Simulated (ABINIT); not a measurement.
# CaF2 (Fluorite) (Fm-3m) in ABINIT: convergence with pawecutdg

Aim: find how far pawecutdg must go before the results for CaF2 (Fluorite) settle, at PBE. This setting moves, with any that are tied to it; all else stays.

Program: ABINIT 10.8.3 (patched build). These are calculated values, not measurements. Logs are shortened: lines on timing, memory, paths and dates and some standing lists are left out, and cuts for length are marked. The log counts tension as positive stress, the text compression.

**1. The structure**

The structure is cubic, space group Fm-3m (No. 225). Conventional cell: a = 5.462 Å, b = 5.462 Å, c = 5.462 Å, α = 90.00°, β = 90.00°, γ = 90.00°. Ca (site symmetry m-3m) is surrounded by 8 F at 2.37 Å. F (site symmetry -43m) is surrounded by 4 Ca at 2.37 Å.

**2. With pawecutdg 23 Ha**

run.abi

```
# Pseudopotentials
pp_dirpath "./"
pseudos "Ca.GGA_PBE-JTH.xml, F.GGA_PBE-JTH.xml"

# Structure
acell 7.2985328152 7.2985328152 7.2985328152
rprim
     0.0000000000     0.7071067812     0.7071067812
     0.7071067812     0.0000000000     0.7071067812
     0.7071067812     0.7071067812     0.0000000000
ntypat 2
znucl 20 9
natom 3
typat 1 2 2
xred
     0.0000000000     0.0000000000     0.0000000000
     0.7500000000     0.7500000000     0.7500000000
     0.2500000000     0.2500000000     0.2500000000

# Plane-wave basis
ecut 23.0
pawecutdg 23.0
pawxcdev 0

# k points
kptopt 1
ngkpt 8 8 8
nshiftk 1
shiftk 0.0 0.0 0.0

# Exchange and correlation
ixc 11

# Bands and occupations
nband 16
occopt 4
tsmear 0.00367493

# SCF cycle
nstep 100
tolvrs 1.0e-9

# Output
iomode 3
prtwf 0
prtden 0
prteig 0
prtebands 0
enunit 2
```

Potentials or basis: JTH PAW PBE v2.0.

The run is started by

```bash
> abinit run.abi > log 2>&1
```

run.abo:

```text
.Version 10.8.3 of ABINIT
 Symmetries : space group Fm -3 m (#225); Bravais cF (face-center cubic)
================================================================================
 Values of the parameters that define the memory need of the present run
     intxc =       0    ionmov =       0      iscf =      17    lmnmax =      18
     lnmax =       6     mgfft =      32  mpssoang =       3    mqgrid =    3001
     natom =       3  nloc_mem =       2    nspden =       1   nspinor =       1
    nsppol =       1      nsym =      48    n1xccc =       1    ntypat =       2
    occopt =       4   xclevel =       2
       mpw =        1472          nfft =       32768          nkpt =          29
 PAW method is used; the additional fine FFT grid is defined by:
   mgfftf=        32    nfftf =     32768
================================================================================
================================================================================

--------------------------------------------------------------------------------
------------- Echo of variables that govern the present computation ------------
--------------------------------------------------------------------------------
 -outvars: echo values of preprocessed input variables --------
            acell      7.2985328152E+00  7.2985328152E+00  7.2985328152E+00 Bohr
              amu      4.00780000E+01  1.89984032E+01
             ecut      2.30000000E+01 Hartree
           enunit           2
              ixc          11
         kptrlatt        8    0    0      0    8    0      0    0    8
          kptrlen      5.83882625E+01
            natom           3
            nband          16
            ngfft          32      32      32
          ngfftdg          32      32      32
             nkpt          29
            nstep         100
             nsym          48
           ntypat           2
           occopt           4
        pawecutdg      2.30000000E+01 Hartree
         pawxcdev           0
           prtden           0
        prtebands           0
           prteig           0
[... 200 lines left out ...]
'-kT*entropy'       :  1.45057260072457E-15
total_energy        : -8.60911365328082E+01
total_energy_eV     : -2.34265916854973E+03
...

--- !EnergyTermsDC
iteration_state     : {dtset: 1, }
comment             : '"Double-counting" decomposition of free energy'
band_energy         : -9.24486057947509E+00
Ewald energy        : -6.00259886781714E+01
psp_core            :  2.41431478228173E+00
xc_dc               : -1.96912934671806E+01
PAW spherical_terms :  4.56679439950795E-01
internal            : -8.60911485025946E+01
'-kT*entropy'       :  1.45057260072457E-15
total_energy_dc     : -8.60911485025946E+01
total_energy_dc_eV  : -2.34265949426421E+03
...

--- !EnergyTermsWithPAWCore
iteration_state     : {dtset: 1, }
comment             : 'Components of total free energy, including PAW core contributions'
Total energy        : -8.80446736681011E+02
Total energy DC     : -8.80446748650797E+02
Total energy (eV)   : -2.39581762208405E+04
Total energy DC (eV): -2.39581765465550E+04
...

 Cartesian components of stress tensor (hartree/bohr^3)
  sigma(1 1)= -7.27201498E-05  sigma(3 2)=  0.00000000E+00
  sigma(2 2)= -7.27201498E-05  sigma(3 1)=  0.00000000E+00
  sigma(3 3)= -7.27201498E-05  sigma(2 1)=  0.00000000E+00

-Cartesian components of stress tensor (GPa)         [Pressure=  2.1395E+00 GPa]
- sigma(1 1)= -2.13950067E+00  sigma(3 2)=  0.00000000E+00
- sigma(2 2)= -2.13950067E+00  sigma(3 1)=  0.00000000E+00
- sigma(3 3)= -2.13950067E+00  sigma(2 1)=  0.00000000E+00

== END DATASET(S) ==============================================================
================================================================================

 -outvars: echo values of variables after computation  --------
            acell      7.2985328152E+00  7.2985328152E+00  7.2985328152E+00 Bohr
           etotal     -8.6091148503E+01
            fcart      3.3967794752E-32 -1.0190338426E-31  1.1888728163E-31
                       3.3967794752E-32  1.0190338426E-31  1.1888728163E-31
                      -6.7935589505E-32  2.1895288505E-47 -2.3777456327E-31
            rprim      0.0000000000E+00  7.0710678120E-01  7.0710678120E-01
                       7.0710678120E-01  0.0000000000E+00  7.0710678120E-01
                       7.0710678120E-01  7.0710678120E-01  0.0000000000E+00
           strten     -7.2720149813E-05 -7.2720149813E-05 -7.2720149813E-05
                       0.0000000000E+00  0.0000000000E+00  0.0000000000E+00
           xangst      0.0000000000E+00  0.0000000000E+00  0.0000000000E+00
                       4.0964999973E+00  4.0964999973E+00  4.0964999973E+00
                       1.3654999991E+00  1.3654999991E+00  1.3654999991E+00
             xred      0.0000000000E+00  0.0000000000E+00  0.0000000000E+00
                       7.5000000000E-01  7.5000000000E-01  7.5000000000E-01
                       2.5000000000E-01  2.5000000000E-01  2.5000000000E-01
 Calculation completed.
```

Run time: 21 s. Hardware: 1 thread of Arm Neoverse V1, shared host; peak memory 0.11 GiB.

Results:

```yaml
Free_energy: -2342.6595 eV
Pressure: 2.1 GPa
Band_gap_on_the_k_mesh: 7.29 eV, indirect (least direct gap 7.55 eV)
Valence_electrons_inside_the_program's_atomic_spheres: Ca 7.41; F 5.72
```

**3. With pawecutdg 27.6**

Changes to run.abi since step 2:

```diff
@@ -21,3 +21,3 @@
 ecut 23.0
-pawecutdg 23.0
+pawecutdg 27.6
 pawxcdev 0
```

Potentials or basis: JTH PAW PBE v2.0.

The run is started by

```bash
> abinit run.abi > log 2>&1
```

Wall time 21 s (1 thread of Arm Neoverse V1, shared host); peak memory 0.11 GiB.

It converged, with:

* Free energy: -2342.6609 eV
* Pressure: 2.0 GPa
* Band gap on the k mesh: 7.29 eV, indirect (least direct gap 7.54 eV)
* Valence electrons inside the program's atomic spheres: Ca 7.41; F 5.69

**4. With pawecutdg 34.5**

Changes to run.abi since step 3:

```diff
@@ -21,3 +21,3 @@
 ecut 23.0
-pawecutdg 27.6
+pawecutdg 34.5
 pawxcdev 0
```

The run is started by

```bash
> abinit run.abi > log 2>&1
```

Run time: 21 s. Hardware: 1 thread of Arm Neoverse V1, shared host; peak memory 0.11 GiB.

The run converged. Its results:

```yaml
Free_energy: -2342.6604 eV
Pressure: 2.0 GPa
Band_gap_on_the_k_mesh: 7.29 eV, indirect (least direct gap 7.54 eV)
Valence_electrons_inside_the_program's_atomic_spheres: Ca 7.40; F 5.71
```

**5. With pawecutdg 41.4**

Changes to run.abi since step 4:

```diff
@@ -21,3 +21,3 @@
 ecut 23.0
-pawecutdg 34.5
+pawecutdg 41.4
 pawxcdev 0
```

The run is started by

```bash
> abinit run.abi > log 2>&1
```

Wall time 21 s (1 thread of Arm Neoverse V1, shared host); peak memory 0.11 GiB.

The run converged. Its results:

| Quantity | Value |
| --- | --- |
| Free energy | -2342.6598 eV |
| Pressure | 1.9 GPa |
| Band gap on the k mesh | 7.29 eV, indirect (least direct gap 7.54 eV) |
| Valence electrons inside the program's atomic spheres | Ca 7.42; F 5.69 |

**6. With pawecutdg 50.6**

Changes to run.abi since step 5:

```diff
@@ -21,3 +21,3 @@
 ecut 23.0
-pawecutdg 41.4
+pawecutdg 50.6
 pawxcdev 0
```

Potentials or basis: JTH PAW PBE v2.0.

The run is started by

```bash
> abinit run.abi > log 2>&1
```

It took 23 s on 1 thread of Arm Neoverse V1, shared host; peak memory 0.12 GiB.

Results (log left out):

```
Free energy                                           : -2342.6595 eV
Pressure                                              : 2.0 GPa
Band gap on the k mesh                                : 7.29 eV, indirect (least direct gap 7.54 eV)
Valence electrons inside the program's atomic spheres : Ca 7.41; F 5.71
```

**7. With pawecutdg 62.1**

Changes to run.abi since step 6:

```diff
@@ -21,3 +21,3 @@
 ecut 23.0
-pawecutdg 50.6
+pawecutdg 62.1
 pawxcdev 0
```

The run is started by

```bash
> abinit run.abi > log 2>&1
```

It took 23 s on 1 thread of Arm Neoverse V1, shared host; peak memory 0.13 GiB.

Results (log left out):

* Free energy: -2342.6595 eV
* Pressure: 2.0 GPa
* Band gap on the k mesh: 7.29 eV, indirect (least direct gap 7.54 eV)
* Valence electrons inside the program's atomic spheres: Ca 7.40; F 5.68

**8. With pawecutdg 75.9**

Changes to run.abi since step 7:

```diff
@@ -21,3 +21,3 @@
 ecut 23.0
-pawecutdg 62.1
+pawecutdg 75.9
 pawxcdev 0
```

The run is started by

```bash
> abinit run.abi > log 2>&1
```

Run time: 23 s. Hardware: 1 thread of Arm Neoverse V1, shared host; peak memory 0.15 GiB.

The run converged. Its results:

```
Free energy                                           : -2342.6598 eV
Pressure                                              : 2.0 GPa
Band gap on the k mesh                                : 7.29 eV, indirect (least direct gap 7.54 eV)
Valence electrons inside the program's atomic spheres : Ca 7.41; F 5.71
```

**9. The series at a glance**

| pawecutdg | energy less the tightest run (meV/atom) | pressure (GPa) | SCF cycles | CPU time (s) | peak memory (GiB) |
| --- | --- | --- | --- | --- | --- |
| 23 Ha | 0.11 | 2.14 | 10 | 21 | 0.11 |
| 27.6 | -0.36 | 2.00 | 10 | 21 | 0.11 |
| 34.5 | -0.19 | 1.99 | 10 | 21 | 0.11 |
| 41.4 | 0.00 | 1.95 | 10 | 21 | 0.11 |
| 50.6 | 0.12 | 1.97 | 11 | 23 | 0.12 |
| 62.1 | 0.11 | 1.98 | 11 | 23 | 0.13 |
| 75.9 | 0.00 | 1.98 | 11 | 23 | 0.15 |

Against the tightest run, the energy stays within 1 meV/atom from 23 Ha on; the pressure stays within 0.1 GPa from 27.6 on. The tightest run that finished is the yardstick and may itself not be fully converged.
